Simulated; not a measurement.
# FeO (C2/m): equation of state, part 2 of 2

### 3 Single point, PBE, collinear spin, ferromagnetic start, 10.34 Å³/atom (volume scaled by 0.96)

Contents of input.yaml:

```yaml
crystal:
  lattice:
    - [2.6461094209, -1.503827069, 0.0]
    - [2.6461094209, 1.503827069, 0.0]
    - [-0.2311442469, 0.0, 5.1982314995]
  atoms:
    - { symbol: Fe, position: [0.0, 0.0, 0.5], spin: 3.0 }
    - { symbol: Fe, position: [0.0, 0.0, 0.0], spin: 3.0 }
    - { symbol: O, position: [0.335467, 0.335467, 0.744299] }
    - { symbol: O, position: [0.664533, 0.664533, 0.255701] }
hamiltonian:
  xc: pbe
  pseudopotentials: { kind: paw }
magnetization:
  spin_polarized: true
kpoints:
  mp_grid: { grid: [10, 10, 5] }
scf:
  occupations: { method: fermi_dirac, width: 0.05 }
output:
  forces: true
  stress: true
  eigenvalues: true
  write_density: true
  write_potential: true
  elf: true
  volumetric_format: npy
```

Potentials or basis: built-in PAW.

Command:

```
$ dft run input.yaml --threads 2 --pin off --max-ram 5120MiB --backend cpu --events-out ev --progress --plain --runs-dir out
```

Wall time 9.1 s (2 threads of AMD EPYC 9B45 (Zen 5), shared host); peak memory 0.7 GiB.

The run converged. Its results:

| Quantity | Value |
| --- | --- |
| Free energy | -10094.1685 eV |
| Pressure | -8.0 GPa |
| Largest force | 0.229 eV/Å |
| Band gap on the k mesh | none (metal or under the smearing width) |
| Net moment | 0.06 μB per cell |
| Absolute moment | 6.97 μB per cell |
| Site moments | Fe +3.22, -3.20; O +0.01 μB |

Caveat: the pressure holds a Pulay correction of +0.6 GPa for the finite cutoff; semilocal functionals often make such compounds metallic where correlation or magnetic order opens a gap, which also shifts bond lengths; the starting moments weren't kept.

### 4 Single point, PBE, collinear spin, ferromagnetic start, 10.56 Å³/atom (volume scaled by 0.98)

input.yaml, as its differences from that of step 3:

```diff
@@ -2,5 +2,5 @@
   lattice:
-    - [2.6461094209, -1.503827069, 0.0]
-    - [2.6461094209, 1.503827069, 0.0]
-    - [-0.2311442469, 0.0, 5.1982314995]
+    - [2.664359028, -1.5141986179, 0.0]
+    - [2.664359028, 1.5141986179, 0.0]
+    - [-0.2327383956, 0.0, 5.2340825049]
   atoms:
```

Command:

```
$ dft run input.yaml --threads 2 --pin off --max-ram 5120MiB --backend cpu --events-out ev --progress --plain --runs-dir out
```

Run time: 10 s. Hardware: 2 threads of AMD EPYC 9B45 (Zen 5), shared host; peak memory 0.7 GiB.

It converged, with:

```yaml
Free_energy: -10094.1181 eV
Pressure: -10.7 GPa
Largest_force: 0.213 eV/Å
Band_gap_on_the_k_mesh: none (metal or under the smearing width)
Net_moment: 0.06 μB per cell
Absolute_moment: 7.01 μB per cell
Site_moments: Fe +3.24, -3.22; O +0.01 μB
```

Caveat: the pressure holds a Pulay correction of +0.6 GPa for the finite cutoff; semilocal functionals often make such compounds metallic where correlation or magnetic order opens a gap, which also shifts bond lengths; the starting moments weren't kept.

### 5 Single point, PBE, collinear spin, ferromagnetic start, 10.77 Å³/atom

input.yaml, as its differences from that of step 4:

```diff
@@ -2,5 +2,5 @@
   lattice:
-    - [2.664359028, -1.5141986179, 0.0]
-    - [2.664359028, 1.5141986179, 0.0]
-    - [-0.2327383956, 0.0, 5.2340825049]
+    - [2.682362, -1.52443, 0.0]
+    - [2.682362, 1.52443, 0.0]
+    - [-0.234311, 0.0, 5.269449]
   atoms:
```

Command:

```
$ dft run input.yaml --threads 2 --pin off --max-ram 5120MiB --backend cpu --events-out ev --progress --plain --runs-dir out
```

Run time: 10 s. Hardware: 2 threads of AMD EPYC 9B45 (Zen 5), shared host; peak memory 0.71 GiB.

Results (log left out):

| Quantity | Value |
| --- | --- |
| Free energy | -10094.0536 eV |
| Pressure | -13.2 GPa |
| Largest force | 0.197 eV/Å |
| Band gap on the k mesh | none (metal or under the smearing width) |
| Net moment | 0.06 μB per cell |
| Absolute moment | 7.05 μB per cell |
| Site moments | Fe +3.26, -3.24; O +0.01 μB |

Caveat: the pressure holds a Pulay correction of +0.6 GPa for the finite cutoff; semilocal functionals often make such compounds metallic where correlation or magnetic order opens a gap, which also shifts bond lengths; the starting moments weren't kept.

### 6 Single point, PBE, collinear spin, ferromagnetic start, 10.99 Å³/atom (volume scaled by 1.02)

input.yaml, as its differences from that of step 5:

```diff
@@ -2,5 +2,5 @@
   lattice:
-    - [2.682362, -1.52443, 0.0]
-    - [2.682362, 1.52443, 0.0]
-    - [-0.234311, 0.0, 5.269449]
+    - [2.7001265045, -1.5345258571, 0.0]
+    - [2.7001265045, 1.5345258571, 0.0]
+    - [-0.2358627737, 0.0, 5.3043470303]
   atoms:
```

Potentials or basis: built-in PAW.

Command:

```
$ dft run input.yaml --threads 2 --pin off --max-ram 5120MiB --backend cpu --events-out ev --progress --plain --runs-dir out
```

Run time: 11 s. Hardware: 2 threads of AMD EPYC 9B45 (Zen 5), shared host; peak memory 0.72 GiB.

It converged, with:

- Free energy: -10093.9766 eV
- Pressure: -15.4 GPa
- Largest force: 0.183 eV/Å
- Band gap on the k mesh: none (metal or under the smearing width)
- Net moment: 0.06 μB per cell
- Absolute moment: 7.08 μB per cell
- Site moments: Fe +3.28, -3.26; O +0.01 μB

Caveat: the pressure holds a Pulay correction of +0.6 GPa for the finite cutoff; semilocal functionals often make such compounds metallic where correlation or magnetic order opens a gap, which also shifts bond lengths; the starting moments weren't kept.

### 7 Single point, PBE, collinear spin, ferromagnetic start, 11.20 Å³/atom (volume scaled by 1.04)

The moment here breaks from that of the other volumes: this run ended in another magnetic state.

input.yaml, as its differences from that of step 6:

```diff
@@ -2,5 +2,5 @@
   lattice:
-    - [2.7001265045, -1.5345258571, 0.0]
-    - [2.7001265045, 1.5345258571, 0.0]
-    - [-0.2358627737, 0.0, 5.3043470303]
+    - [2.7176602847, -1.54449059, 0.0]
+    - [2.7176602847, 1.54449059, 0.0]
+    - [-0.2373943931, 0.0, 5.3387918073]
   atoms:
@@ -23,5 +23 @@
   eigenvalues: true
-  write_density: true
-  write_potential: true
-  elf: true
-  volumetric_format: npy
```

Command:

```
$ dft run input.yaml --threads 2 --pin off --max-ram 5120MiB --backend cpu --events-out ev --progress --plain --runs-dir out
```

Wall time 10 s (2 threads of AMD EPYC 9B45 (Zen 5), shared host); peak memory 0.71 GiB.

It converged, with:

```yaml
Free_energy: -10093.9018 eV
Pressure: -14.7 GPa
Largest_force: 0.150 eV/Å
Band_gap_on_the_k_mesh: none (metal or under the smearing width)
Net_moment: 8.00 μB per cell
Absolute_moment: 8.01 μB per cell
Site_moments: Fe +3.47, +3.44; O +0.33 μB
```

Caveat: the pressure holds a Pulay correction of +0.6 GPa for the finite cutoff; semilocal functionals often make such compounds metallic where correlation or magnetic order opens a gap, which also shifts bond lengths; only a ferromagnetic start was run, and an antiferromagnetic order may lie lower in energy.

### 8 Single point, PBE, collinear spin, ferromagnetic start, 11.42 Å³/atom (volume scaled by 1.06)

The moment here breaks from that of the other volumes: this run ended in another magnetic state.

input.yaml, as its differences from that of step 7:

```diff
@@ -2,5 +2,5 @@
   lattice:
-    - [2.7176602847, -1.54449059, 0.0]
-    - [2.7176602847, 1.54449059, 0.0]
-    - [-0.2373943931, 0.0, 5.3387918073]
+    - [2.7349706896, -1.5543283749, 0.0]
+    - [2.7349706896, 1.5543283749, 0.0]
+    - [-0.2389065, 0.0, 5.3727977675]
   atoms:
```

Command:

```
$ dft run input.yaml --threads 2 --pin off --max-ram 5120MiB --backend cpu --events-out ev --progress --plain --runs-dir out
```

Wall time 9.9 s (2 threads of AMD EPYC 9B45 (Zen 5), shared host); peak memory 0.72 GiB.

The run converged. Its results:

```
Free energy            : -10093.8174 eV
Pressure               : -16.7 GPa
Largest force          : 0.139 eV/Å
Band gap on the k mesh : none (metal or under the smearing width)
Net moment             : 8.00 μB per cell
Absolute moment        : 8.01 μB per cell
Site moments           : Fe +3.48, +3.45; O +0.32 μB
```

Caveat: the pressure holds a Pulay correction of +0.6 GPa for the finite cutoff; semilocal functionals often make such compounds metallic where correlation or magnetic order opens a gap, which also shifts bond lengths; only a ferromagnetic start was run, and an antiferromagnetic order may lie lower in energy.

### 9 Equation of state, PBE, collinear spin, ferromagnetic start

Potentials or basis: built-in PAW.

No new run: the results of the series are fitted here.

What came out:

```
Equilibrium volume                        : 9.94 Å³/atom (rough: see the caveat)
Bulk modulus at fixed shape and positions : 252 GPa (rough)
```

Energy against volume, from the lowest point:
```csv
volume (Å³/atom),energy (meV/atom)
10.127,0.00
10.343,8.64
10.558,21.25
10.774,37.37
10.989,56.62
11.205,75.30
11.420,96.42
```

Caveat: the fit is doubtful: noisy points or a state that changes with volume; the minimum lies near or beyond the end of the volumes run; the cell was scaled at fixed shape and fractional positions, which overstates the stiffness of a crystal with free parameters, most of all of layers and chains.
